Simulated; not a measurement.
The system is NbIr.

```
CELL_PARAMETERS angstrom
2.85035 0.00000 0.00000
0.00000 2.85035 0.00000
0.00000 0.00000 3.86100
ATOMIC_POSITIONS crystal
Ir 0.00000 0.00000 0.00000
Nb 0.50000 0.50000 0.50000
```

Base run:

```yaml
Program: an electronic-structure code
Functional: PBE
Potentials_or_basis: built-in PAW
Cutoff: 500 eV
Density_cutoff: 2000 eV
k_mesh: 9 × 9 × 7
Occupations: fermi-dirac, width 0.05 eV
Spin: no spin polarisation
```

Its results: band gap on the k mesh none (metal or under the smearing width); pressure 6.2 GPa.

Problem. After a change of settings the same cell gave: band gap on the k mesh none (metal or under the smearing width); pressure 7.2 GPa. Which change was it?
A. potentials or basis from built-in PAW to PseudoDojo standard (PBE files); cutoff from 500 eV to 1116 eV; density cutoff from 2000 eV to 4463 eV
B. cutoff from 500 eV to 420 eV (not typed: the program's choice for these potentials); k mesh from 9 × 9 × 7 to 5 × 5 × 4
C. functional from PBE to PBEsol; cutoff from 500 eV to 420 eV (not typed: the program's choice for these potentials); spin from no spin polarisation to spin-orbit coupling, no magnetisation; potential files from those of the base run to others of the same set

Solution. B.

Caveats: some runs use coarse meshes.

Wall times with 2 atoms in the input: PBE single point (2 runs), 0.66 to 1.3 s each; PBE band structure, 8.7 s; PBEsol band structure with spin-orbit coupling, 14 s. They ran on 2 threads of Arm Neoverse V1. This isn't a like-for-like benchmark. The hosts were shared with other jobs. The program was a development build.
